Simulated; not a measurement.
CsH:

```
CELL_PARAMETERS angstrom
0.00000 3.18800 3.18800
3.18800 0.00000 3.18800
3.18800 3.18800 0.00000
ATOMIC_POSITIONS crystal
Cs 0.00000 0.00000 0.00000
H 0.50000 0.50000 0.50000
```

Base run:

| Item | Value |
| --- | --- |
| Program | unnamed code |
| Functional | PBEsol |
| Potentials or basis | built-in PAW |
| Cutoff | 420 eV |
| Density cutoff | 1680 eV |
| k mesh | 7 × 7 × 7 |
| Occupations | fermi-dirac, width 0.05 eV |
| Spin | no spin polarisation |

Its results: band gap on the k mesh 2.41 eV, direct; pressure -0.5 GPa.

Task: After a change of settings the same cell gave: band gap on the k mesh 2.91 eV, direct; pressure 0.0 GPa. Which change was it?
A. functional from PBEsol to LDA
B. spin from no spin polarisation to spin-orbit coupling, no magnetisation; potential files from those of the base run to others of the same set
C. functional from PBEsol to r2SCAN; cutoff from 420 eV to 500 eV; density cutoff from 1680 eV to 2000 eV

Result: C.

r2SCAN gives the wider gap, since meta-GGAs in the generalised Kohn-Sham scheme recover part of the derivative discontinuity.

Caveats: the k mesh misses the band edges, so the gap on the mesh is wider than the one along the path; spin-orbit coupling is left out, which moves the levels of the heavy elements; the PAW data sets come from PBE, with cores solved anew for the run's functional, which leaves a small shift of forces and pressure.

Not every run made on this cell is shown here.

Timing: 5 timed runs behind this (inputs of 2 atoms) needed 2 to 26 s of wall time each (median 4.8 s), on 1 to 2 threads of various Arm Neoverse and Intel Xeon processors. Of these: PBEsol band structure, 2 s on 2 threads; PBEsol band structure with spin-orbit coupling, 26 s on one thread. Each time covers all that its run computed. The hosts were shared, so the times are rough. The program was a development build.
